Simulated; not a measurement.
# SrAl2Si2: elastic constants, part 2 of 2

The task, for SrAl2Si2: tighten the relaxation for response calculations and get the elastic tensor.

DFT PBE, scalar-relativistic, plane waves, PAW.

## (3) Elastic constants, atoms relaxed

File input.yaml:

```yaml
crystal:
  lattice:
    - [4.2086699264, 0.0, 0.0]
    - [-2.1043349632, 3.6448150724, 0.0]
    - [0.0, 0.0, 7.4258592639]
  atoms:
    - { symbol: Sr, position: [0.0, 0.0, 0.0] }
    - { symbol: Al, position: [0.6666666667, 0.3333333333, 0.3742366663] }
    - { symbol: Al, position: [0.3333333333, 0.6666666667, 0.6257633337] }
    - { symbol: Si, position: [0.6666666667, 0.3333333333, 0.7236759423] }
    - { symbol: Si, position: [0.3333333333, 0.6666666667, 0.2763240577] }
basis:
  ecutwfc: 420
kpoints:
  mp_grid: { grid: [12, 12, 6] }
hamiltonian:
  xc: pbe
scf:
  occupations: { method: fermi_dirac, width: 0.15 }
output:
  forces: true
  stress: true
  eigenvalues: true
elastic:
  mode: relaxed_ion
  amplitude: 0.005
  stencil: two_point
```

Command:

```bash
> dft run input.yaml --threads 2 --pin off --max-ram 5120MiB --backend cpu --events-out ev --progress --plain --runs-dir out
```

Standard output:

```text
Warning: RAYON_NUM_THREADS=2 ignored (pool sized by the plan → 2); use --threads N
band count auto-derived: 19 (N_el = 24.0; filled up to band 12; 17 by the electrons, moments and atoms)
Engine: dft, x86_64-unknown-linux-gnu
Pseudopotentials: kind: paw
Pseudopotential: Sr, paw, valence charge 10, recommended cutoff 420 eV (normal), Sr.paw
Pseudopotential: Al, paw, valence charge 3, recommended cutoff 420 eV (normal), Al.paw
Pseudopotential: Si, paw, valence charge 4, recommended cutoff 420 eV (normal), Si.paw
Functional definition: PBE
  parameter kappa = 0.804
  parameter beta = 0.06672455060314922
  exchange = pbe_x(kappa = kappa, mu = beta*pi^2/3)
  correlation = pbe_c(beta = beta)
Crystal: 5 atoms, lattice volume = 113.911 Å³
Basis set: ecut = 420 eV, 2251 PW (Γ), exchange–correlation on 60×60×100 points (8 copies of the dense FFT grid, shifted against one another)
Bands: 19, of which v1, the nominal top of the filled ones, is band 12 counted from 1 (11 counted from 0)
Symmetry: 12 space group operations
Space group: P-3m1 (ITA 164), of the structure as read, at distance tolerance 4.8e-5 Å
k-points: 100 of 864
Non-local potential: Sr, projectors of the file, l = 0: 3, l = 1: 2, l = 2: 2
Non-local potential: Al, projectors of the file, l = 0: 2, l = 1: 2, l = 2: 1
Non-local potential: Si, projectors of the file, l = 0: 2, l = 1: 2, l = 2: 2
PAW form: soft (Blöchl's): semilocal exchange-correlation on the pseudo side does not see the compensation charge
PAW one-centre angular grid: Sr, 110 points (default); XC on 64 Gauss nodes
PAW one-centre angular grid: Al, 110 points (default); XC on 64 Gauss nodes
PAW one-centre angular grid: Si, 110 points (default); XC on 64 Gauss nodes
Initial density: superposition of atomic densities (neutral atoms: chi_scale 0, normalization atom), corrected by the library's trained network
Initial wavefunctions: pseudopotential atomic-orbital guess
Functional: x = pbe(κ = 0.804, μ = 0.2195149727645171), c = pbe(β = 0.06672455060314922)
SCF iter   1: F=—  HF=-5892.362129 eV  |F-HF|=—  |Δ(HF+E_count)|=         —  Δρ=1.78e-3  dr2=8.00e-3  ethr=1.77e-3  ⟨swp⟩=8.0  Hψ=13465  notcnv=0
preconditioner: auto → Kerker (q_TF=auto, 2.105 Å⁻¹)  [metal: Δε(μ)=0.052 eV  Ē_g=7.014 eV  σ=0.150 eV  W_gap=0.09  n_scr=22 (ndim 8)  ℏωp=13.9 eV  f_vac=0.000  D(μ)=0.74/eV (n_scr^D=2)]
SCF iter   2: F=—  HF=-5892.362917 eV  |F-HF|=—  |Δ(HF+E_count)|=   7.89e-4  Δρ=1.14e-3  dr2=2.22e-3  ethr=3.33e-5  ⟨swp⟩=2.0  Hψ=3506  notcnv=0
SCF iter   3: F=—  HF=-5892.362775 eV  |F-HF|=—  |Δ(HF+E_count)|=   1.42e-4  Δρ=4.13e-4  dr2=4.31e-4  ethr=9.23e-6  ⟨swp⟩=2.0  Hψ=2705  notcnv=0
SCF iter   4: F=—  HF=-5892.362750 eV  |F-HF|=—  |Δ(HF+E_count)|=   2.57e-5  Δρ=1.21e-4  dr2=9.90e-5  ethr=1.80e-6  ⟨swp⟩=2.0  Hψ=2763  notcnv=0
SCF iter   5: F=—  HF=-5892.362705 eV  |F-HF|=—  |Δ(HF+E_count)|=   4.42e-5  Δρ=4.46e-5  dr2=1.67e-5  ethr=4.13e-7  ⟨swp⟩=1.3  Hψ=1991  notcnv=0
SCF iter   6: F=—  HF=-5892.362700 eV  |F-HF|=—  |Δ(HF+E_count)|=   5.40e-6  Δρ=1.46e-5  dr2=2.03e-6  ethr=6.97e-8  ⟨swp⟩=1.5  Hψ=2007  notcnv=0
SCF iter   7: F=—  HF=-5892.362700 eV  |F-HF|=—  |Δ(HF+E_count)|=   5.04e-7  Δρ=4.36e-6  dr2=1.61e-7  ethr=8.44e-9  ⟨swp⟩=1.9  Hψ=2112  notcnv=0
SCF iter   8: F=—  HF=-5892.362700 eV  |F-HF|=—  |Δ(HF+E_count)|=   1.73e-8  Δρ=1.03e-6  dr2=7.95e-9  ethr=6.69e-10  ⟨swp⟩=2.1  Hψ=2255  notcnv=0
SCF iter   9: F=—  HF=-5892.362700 eV  |F-HF|=—  |Δ(HF+E_count)|=  5.78e-10  Δρ=2.84e-7  dr2=4.86e-10  ethr=3.31e-11  ⟨swp⟩=2.4  Hψ=2699  notcnv=0
SCF iter  10: F=—  HF=-5892.362700 eV  |F-HF|=—  |Δ(HF+E_count)|=  5.82e-11  Δρ=4.26e-8  dr2=2.62e-12  ethr=2.02e-12  ⟨swp⟩=2.3  Hψ=2710  notcnv=0
SCF iter  11: F=—  HF=-5892.362700 eV  |F-HF|=—  |Δ(HF+E_count)|=  9.09e-13  Δρ=8.82e-9  dr2=1.10e-13  ethr=1.09e-14 (applied; sched 1.00e-12)  ⟨swp⟩=2.2  Hψ=3175  notcnv=0
SCF iter  12: F=-5892.362700 eV  HF=-5892.362700 eV  |F-HF|=2.73e-12  |Δ(HF+E_count)|=  1.82e-12  Δρ=2.00e-9  dr2=6.75e-15  ethr=1.00e-12  ⟨swp⟩=4.9  Hψ=6317  notcnv=0
SCF 1 converged in 12 iterations: F = -5892.362700 eV  dr2 = 6.75e-15
relax step   1: F+E_penalty+E_count = -5892.36270040 eV  Δ(F+E_penalty+E_count) = +0.000e0 eV  max|allowed force component| = 6.999e-4 eV/Å  Δτ_max = 0.0000 Å  (12 SCF iters, accepted)
[... from here on, the SCF cycles and remarks between the steps are left out ...]
relax step   2: F+E_penalty+E_count = -5892.36270049 eV  Δ(F+E_penalty+E_count) = -9.667e-8 eV  max|allowed force component| = 2.059e-4 eV/Å  Δτ_max = 0.0001 Å  (8 SCF iters, accepted)
relax step   3: F+E_penalty+E_count = -5892.36270050 eV  Δ(F+E_penalty+E_count) = -7.122e-9 eV  max|allowed force component| = 6.042e-5 eV/Å  Δτ_max = 0.0000 Å  (7 SCF iters, accepted)
relax step   4: F+E_penalty+E_count = -5892.36270050 eV  Δ(F+E_penalty+E_count) = -4.320e-10 eV  max|allowed force component| = 1.518e-5 eV/Å  Δτ_max = 0.0000 Å  (8 SCF iters, accepted)
relax step   1: F+E_penalty+E_count = -5892.36150670 eV  Δ(F+E_penalty+E_count) = +0.000e0 eV  max|allowed force component| = 2.324e-2 eV/Å  Δτ_max = 0.0000 Å  (11 SCF iters, accepted)
relax step   2: F+E_penalty+E_count = -5892.36161308 eV  Δ(F+E_penalty+E_count) = -1.064e-4 eV  max|allowed force component| = 1.390e-3 eV/Å  Δτ_max = 0.0041 Å  (8 SCF iters, accepted)
relax step   3: F+E_penalty+E_count = -5892.36161343 eV  Δ(F+E_penalty+E_count) = -3.546e-7 eV  max|allowed force component| = 7.325e-5 eV/Å  Δτ_max = 0.0003 Å  (7 SCF iters, accepted)
relax step   4: F+E_penalty+E_count = -5892.36161343 eV  Δ(F+E_penalty+E_count) = +1.536e-9 eV  max|allowed force component| = 1.455e-4 eV/Å  Δτ_max = 0.0000 Å  (7 SCF iters, rejected (line search))
relax step   5: F+E_penalty+E_count = -5892.36161344 eV  Δ(F+E_penalty+E_count) = -1.436e-9 eV  max|allowed force component| = 8.442e-6 eV/Å  Δτ_max = 0.0000 Å  (7 SCF iters, accepted)
relax step   1: F+E_penalty+E_count = -5892.36153856 eV  Δ(F+E_penalty+E_count) = +0.000e0 eV  max|allowed force component| = 2.196e-2 eV/Å  Δτ_max = 0.0000 Å  (11 SCF iters, accepted)
relax step   2: F+E_penalty+E_count = -5892.36163575 eV  Δ(F+E_penalty+E_count) = -9.718e-5 eV  max|allowed force component| = 1.318e-3 eV/Å  Δτ_max = 0.0040 Å  (8 SCF iters, accepted)
relax step   3: F+E_penalty+E_count = -5892.36163611 eV  Δ(F+E_penalty+E_count) = -3.608e-7 eV  max|allowed force component| = 8.477e-5 eV/Å  Δτ_max = 0.0002 Å  (7 SCF iters, accepted)
relax step   4: F+E_penalty+E_count = -5892.36163611 eV  Δ(F+E_penalty+E_count) = -8.622e-10 eV  max|allowed force component| = 2.630e-5 eV/Å  Δτ_max = 0.0000 Å  (8 SCF iters, accepted)
relax step   1: F+E_penalty+E_count = -5892.36155935 eV  Δ(F+E_penalty+E_count) = +0.000e0 eV  max|allowed force component| = 4.017e-2 eV/Å  Δτ_max = 0.0000 Å  (11 SCF iters, accepted)
relax step   2: F+E_penalty+E_count = -5892.36181380 eV  Δ(F+E_penalty+E_count) = -2.545e-4 eV  max|allowed force component| = 1.458e-3 eV/Å  Δτ_max = 0.0039 Å  (10 SCF iters, accepted)
relax step   3: F+E_penalty+E_count = -5892.36181421 eV  Δ(F+E_penalty+E_count) = -4.062e-7 eV  max|allowed force component| = 2.221e-5 eV/Å  Δτ_max = 0.0002 Å  (8 SCF iters, accepted)
relax step   1: F+E_penalty+E_count = -5892.36157328 eV  Δ(F+E_penalty+E_count) = +0.000e0 eV  max|allowed force component| = 3.831e-2 eV/Å  Δτ_max = 0.0000 Å  (11 SCF iters, accepted)
relax step   2: F+E_penalty+E_count = -5892.36181127 eV  Δ(F+E_penalty+E_count) = -2.380e-4 eV  max|allowed force component| = 1.704e-3 eV/Å  Δτ_max = 0.0037 Å  (10 SCF iters, accepted)
relax step   3: F+E_penalty+E_count = -5892.36181189 eV  Δ(F+E_penalty+E_count) = -6.124e-7 eV  max|allowed force component| = 2.532e-5 eV/Å  Δτ_max = 0.0003 Å  (8 SCF iters, accepted)
relax step   1: F+E_penalty+E_count = -5892.36234281 eV  Δ(F+E_penalty+E_count) = +0.000e0 eV  max|allowed force component| = 1.642e-2 eV/Å  Δτ_max = 0.0000 Å  (10 SCF iters, accepted)
relax step   2: F+E_penalty+E_count = -5892.36239840 eV  Δ(F+E_penalty+E_count) = -5.559e-5 eV  max|allowed force component| = 1.163e-3 eV/Å  Δτ_max = 0.0040 Å  (8 SCF iters, accepted)
relax step   3: F+E_penalty+E_count = -5892.36240037 eV  Δ(F+E_penalty+E_count) = -1.968e-6 eV  max|allowed force component| = 4.973e-4 eV/Å  Δτ_max = 0.0009 Å  (8 SCF iters, accepted)
relax step   4: F+E_penalty+E_count = -5892.36240041 eV  Δ(F+E_penalty+E_count) = -4.635e-8 eV  max|allowed force component| = 5.105e-5 eV/Å  Δτ_max = 0.0001 Å  (7 SCF iters, accepted)
relax step   5: F+E_penalty+E_count = -5892.36240041 eV  Δ(F+E_penalty+E_count) = -3.693e-10 eV  max|allowed force component| = 4.099e-6 eV/Å  Δτ_max = 0.0000 Å  (7 SCF iters, accepted)
relax step   1: F+E_penalty+E_count = -5892.36234511 eV  Δ(F+E_penalty+E_count) = +0.000e0 eV  max|allowed force component| = 1.614e-2 eV/Å  Δτ_max = 0.0000 Å  (10 SCF iters, accepted)
relax step   2: F+E_penalty+E_count = -5892.36239890 eV  Δ(F+E_penalty+E_count) = -5.379e-5 eV  max|allowed force component| = 5.214e-4 eV/Å  Δτ_max = 0.0047 Å  (8 SCF iters, accepted)
relax step   3: F+E_penalty+E_count = -5892.36239898 eV  Δ(F+E_penalty+E_count) = -7.337e-8 eV  max|allowed force component| = 1.767e-4 eV/Å  Δτ_max = 0.0001 Å  (7 SCF iters, accepted)
relax step   4: F+E_penalty+E_count = -5892.36239898 eV  Δ(F+E_penalty+E_count) = -3.169e-9 eV  max|allowed force component| = 5.464e-5 eV/Å  Δτ_max = 0.0000 Å  (7 SCF iters, accepted)
relax step   5: F+E_penalty+E_count = -5892.36239898 eV  Δ(F+E_penalty+E_count) = -4.093e-10 eV  max|allowed force component| = 3.222e-7 eV/Å  Δτ_max = 0.0000 Å  (7 SCF iters, accepted)
iter 1 solved again at ethr=2.43e-11 eV; its pass at ethr=3.10e-3 eV (dr2=5.83e-9 eV) is discarded
SCF iter   1: F=—  HF=-5892.362438 eV  |F-HF|=—  |Δ(HF+E_count)|=         —  Δρ=2.59e-6  dr2=7.29e-9  ethr=2.43e-11  ⟨swp⟩=2.0  Hψ=28185  notcnv=0
SCF iter   2: F=—  HF=-5892.362399 eV  |F-HF|=—  |Δ(HF+E_count)|=   3.87e-5  Δρ=1.07e-6  dr2=1.24e-9  ethr=2.43e-11  ⟨swp⟩=3.0  Hψ=9170  notcnv=0
SCF iter   3: F=—  HF=-5892.362399 eV  |F-HF|=—  |Δ(HF+E_count)|=  4.82e-11  Δρ=7.55e-7  dr2=6.12e-10  ethr=5.16e-12  ⟨swp⟩=1.0  Hψ=4598  notcnv=0
SCF iter   4: F=—  HF=-5892.362399 eV  |F-HF|=—  |Δ(HF+E_count)|=  2.64e-11  Δρ=4.01e-7  dr2=1.74e-10  ethr=2.55e-12  ⟨swp⟩=1.0  Hψ=4598  notcnv=0
SCF iter   5: F=—  HF=-5892.362399 eV  |F-HF|=—  |Δ(HF+E_count)|=    0.00e0  Δρ=3.41e-7  dr2=1.28e-10  ethr=7.26e-13 (applied; sched 1.00e-12)  ⟨swp⟩=1.0  Hψ=4598  notcnv=0
SCF iter   6: F=—  HF=-5892.362399 eV  |F-HF|=—  |Δ(HF+E_count)|=    0.00e0  Δρ=3.23e-7  dr2=1.14e-10  ethr=5.31e-13 (applied; sched 1.00e-12)  ⟨swp⟩=1.0  Hψ=4598  notcnv=0
SCF iter   7: F=—  HF=-5892.362399 eV  |F-HF|=—  |Δ(HF+E_count)|=  3.64e-12  Δρ=9.41e-8  dr2=9.46e-12  ethr=4.74e-13 (applied; sched 1.00e-12)  ⟨swp⟩=1.0  Hψ=4599  notcnv=0
SCF iter   8: F=—  HF=-5892.362399 eV  |F-HF|=—  |Δ(HF+E_count)|=  9.09e-13  Δρ=2.04e-8  dr2=4.84e-13  ethr=3.94e-14 (applied; sched 1.00e-12)  ⟨swp⟩=1.1  Hψ=4638  notcnv=0
SCF iter   9: F=—  HF=-5892.362399 eV  |F-HF|=—  |Δ(HF+E_count)|=    0.00e0  Δρ=2.40e-8  dr2=6.68e-13  ethr=2.02e-15 (applied; sched 1.00e-12)  ⟨swp⟩=1.1  Hψ=4629  notcnv=0
SCF iter  10: F=-5892.362399 eV  HF=-5892.362399 eV  |F-HF|=9.09e-13  |Δ(HF+E_count)|=  2.73e-12  Δρ=5.08e-10  dr2=9.73e-16  ethr=1.00e-12  ⟨swp⟩=3.2  Hψ=17227  notcnv=0
SCF 36 converged in 10 iterations: F = -5892.362399 eV  dr2 = 9.73e-16
SCF converged after 11 iterations
Free energy (F): -5892.362700 eV
Harris-Foulkes:  -5892.362700 eV  (|F-HF|=1.82e-12)
Internal energy: -5892.303838 eV  (E = F + TS)
E sigma→0 (E₀):  -5892.333269 eV
Entropy (-TS):   -0.058863 eV (-11.773 meV/atom)
Fermi energy:    6.833326 eV
--- Per-component energies (eV) ---
  E_band       = -76.454177
  E_kinetic    = 369.660766
  E_local      = -781.934101  (includes V_loc(G=0)·N_el)
  E_nonlocal   = 274.495463
  E_hartree    = 213.259346
  E_xc         = -362.405239
  E_vxc        = -312.494356  (∫ρ·V_xc dr)
  E_paw        = -4654.756480  (= ΣΔE_a)
  E_vpaw       = -52.700648  (= ΣTr[D̂ρ^β])
  E_aug_tail   = 0.000008  (compensation charges beyond the density's cutoff)
  E_ewald      = -950.623602
  E_smearing   = -0.058863  (= −TS)
  E_closure    = 0.000000  (closes the sum)
  Σ components = -5892.362700   (vs F -5892.362700, Δ=0.00e0)
--- Forces (eV/Å), atoms counted from 1 ---
  atom   1  Sr     0.00000000     0.00000000     0.00000000
  atom   2  Al     0.00000000     0.00000000    -0.00000045
  atom   3  Al     0.00000000    -0.00000000     0.00000045
  atom   4  Si     0.00000000     0.00000000    -0.00001529
  atom   5  Si     0.00000000    -0.00000000     0.00001529
  max |Σ_I F_I| component: 3.39e-21 eV/Å
--- Stress (GPa, compression-positive) ---
        0.000036       0.000000       0.000000
        0.000000       0.000036       0.000000
        0.000000       0.000000      -0.001748
  P = ⅓ Tr σ = -0.0006 GPa (-0.006 kbar)
--- Band table (eV; the first three rows and the last of 100) ---
  k-point 0: bands = ["-28.4134", "-10.5410", "-10.3884", "-10.3884", "-3.4399", "-1.2632", "2.0587", "5.5171", "5.5171", "6.6328", "7.0579", "7.0579", "7.6163", "7.9914", "9.1156", "9.1156", "9.4804", "9.4804", "9.5445"]
  k-point 1: bands = ["-28.4134", "-10.5415", "-10.3884", "-10.3884", "-3.3953", "-1.3972", "2.3135", "5.5586", "5.5586", "6.2125", "6.9124", "6.9124", "7.1862", "8.6433", "9.0690", "9.0690", "9.5421", "9.5421", "9.7129"]
  k-point 2: bands = ["-28.4134", "-10.5424", "-10.3883", "-10.3883", "-3.2928", "-1.6550", "2.9280", "5.2771", "5.6619", "5.6619", "6.6409", "6.6409", "7.1106", "8.8683", "8.8683", "8.9074", "10.1055", "10.1055", "10.3184"]
  k-point 99: bands = ["-28.3987", "-10.5427", "-10.5427", "-10.4768", "-1.0061", "-1.0061", "1.7897", "1.7897", "2.8922", "4.0481", "5.0684", "5.0684", "8.2808", "8.2808", "10.0069", "11.1480", "11.5591", "11.5591", "11.7924"]
--- Elastic constants: 3 strain directions × 2 members + reference (group order 12) ---
  dense FFT box of the reference and of every strained cell: 30×30×50
  strains applied: 11, 33, 23; error gains: componentwise 1.00 (the most a stress slope's error grows in a printed constant), spectral 1.41 (1 for all six strains in a standard setting)
  reference relaxed by the batch: 4 steps; max|allowed force component| 7.00e-4 eV/Å at the deck's positions, 1.52e-5 at the last accepted step, 1.53e-5 by the solve of record
  largest displacement 1.4e-4 Å; the constants are those of the deck's cell at these positions:
  atoms:
    - { symbol: Sr, position: [6.76710586609227e-36, 1.3650401801373634e-35, 3.193828711300473e-22] }
    - { symbol: Al, position: [0.6666666666666667, 0.33333333333333337, 0.37425485844918643] }
    - { symbol: Al, position: [0.33333333333333337, 0.6666666666666667, 0.6257451415508137] }
    - { symbol: Si, position: [0.6666666666666667, 0.33333333333333337, 0.723682650406318] }
    - { symbol: Si, position: [0.33333333333333337, 0.6666666666666667, 0.2763173495936822] }
  C = ∂σ_k/∂η_j (tension-positive GPa; Voigt order 11 22 33 23 13 12):
       120.679     37.043     28.339     -8.937     -0.000      0.000
        37.043    120.679     28.339      8.937      0.000     -0.000
        28.334     28.334     99.622      0.000     -0.000     -0.000
        -8.945      8.945      0.000     33.742      0.000      0.000
        -0.000      0.000      0.000     -0.000     33.742     -8.945
        -0.000      0.000      0.000      0.000     -8.937     41.818
  reference stress σ⁰ (GPa):     -0.000     -0.000      0.002     -0.000     -0.000     -0.000
  C* (energy form; C + prestress term) asymmetry max|C*_kj − C*_jk| = 8.466e-3 GPa — a small one proves nothing (zero by symmetry where the batch's group is 432, −43m or m−3m); a large one is finite-difference/SCF noise where every solve meets its electron count
  moduli (Voigt/Reuss/Hill, GPa): K = 58.71/57.90/58.31   G = 38.34/36.10/37.22   E = 92.07   ν = 0.237
  mechanically stable: yes (min eigenvalue of sym C = 27.97 GPa)
  strain η (Voigt 11):  stress-route row diagonal C_11 = 120.68 GPa, energy-path curvature d²(F+E_count+ΔE)/dδ²/Ω₀ = 120.70 GPa
         δ    σ_11 (GPa)             F (eV)   n_scf  n_hpsi   n_pw
    -5.000e-3      -0.6126       -5892.3616134      10   90900   2241   relax 5 steps, max|allowed force component| 8.44e-6 eV/Å
     5.000e-3       0.5942       -5892.3616361      10   97852   2261   relax 4 steps, max|allowed force component| 2.63e-5 eV/Å
  strain η (Voigt 33):  stress-route row diagonal C_33 = 99.62 GPa, energy-path curvature d²(F+E_count+ΔE)/dδ²/Ω₀ = 99.62 GPa
         δ    σ_33 (GPa)             F (eV)   n_scf  n_hpsi   n_pw
    -5.000e-3      -0.5009       -5892.3618142      10   40417   2232   relax 3 steps, max|allowed force component| 2.22e-5 eV/Å
     5.000e-3       0.4953       -5892.3618119      10   37852   2257   relax 3 steps, max|allowed force component| 2.53e-5 eV/Å
  strain η (Voigt 23):  stress-route row diagonal C_44 = 33.74 GPa, energy-path curvature d²(F+E_count+ΔE)/dδ²/Ω₀ = 33.74 GPa
         δ    σ_23 (GPa)             F (eV)   n_scf  n_hpsi   n_pw
    -5.000e-3      -0.1680       -5892.3624004      10   90977   2247   relax 5 steps, max|allowed force component| 4.10e-6 eV/Å
     5.000e-3       0.1694       -5892.3623990      10   91546   2247   relax 5 steps, max|allowed force component| 3.22e-7 eV/Å
```

Wall time 16 min (2 threads of AMD EPYC (Zen 3), shared host); peak memory 0.79 GiB.

Derived from the tensor and the density, 2.883 g/cm³, with v_l = √((B+4G/3)/ρ), v_t = √(G/ρ), v_m = [(2/v_t³+1/v_l³)/3]^(−1/3) and Θ = (ħ/k_B)·v_m·(6π²n/V)^(1/3):

| quantity | value |
| --- | --- |
| bulk modulus B | 58.3 GPa |
| shear modulus G | 37.2 GPa |
| B/G | 1.57 |
| universal anisotropy index | 0.32 |
| sound speeds v_l, v_t | 6119, 3593 m/s |
| Debye temperature Θ | 418 K |

Young's modulus by Cartesian direction:

```
direction  E (GPa)
(1, 0, 0)      101
(0, 1, 0)      101
(0, 0, 1)       89
(1, 1, 0)      101
(1, 0, 1)       83
(0, 1, 1)       96
(1, 1, 1)       76
```

## (4) What came out

The summary covers parts 1 to 2.

| quantity | value |
| --- | --- |
| C11, C12, C44 (relaxed-ion) | 121, 37, 34 GPa |
| C33, C13, C66 (relaxed-ion) | 100, 28, 42 GPa |
| B, G, E (Hill) (relaxed-ion) | 58, 37, 92 GPa |
| Poisson ratio (relaxed-ion) | 0.24 |
| Debye temperature | 418 K |

**Reading.** The tensor is positive definite (least eigenvalue 28 GPa), so the crystal resists every homogeneous strain. By Pugh's rule of thumb B/G = 1.57 (under 1.75) points to a brittle solid; Young's modulus ranges from about 72 to 114 GPa with direction. A measured lattice constant a of SrAl2Si2 is 4.19 Å (powder; “Large nonsaturating magnetoresistance, weak anti-localization and non-trivial topological states in SrAl2Si2”, 2022, arxiv:2208.02060); the calculated 4.209 Å misses it by +0.4 %. That is the cell relaxed with PBE. Measured lattice constant c of SrAl2Si2: 7.429 Å (powder; “Large nonsaturating magnetoresistance, weak anti-localization and non-trivial topological states in SrAl2Si2”, 2022, arxiv:2208.02060). This calculation gives 7.426 Å (0.0 %). The calculation is for a static lattice.
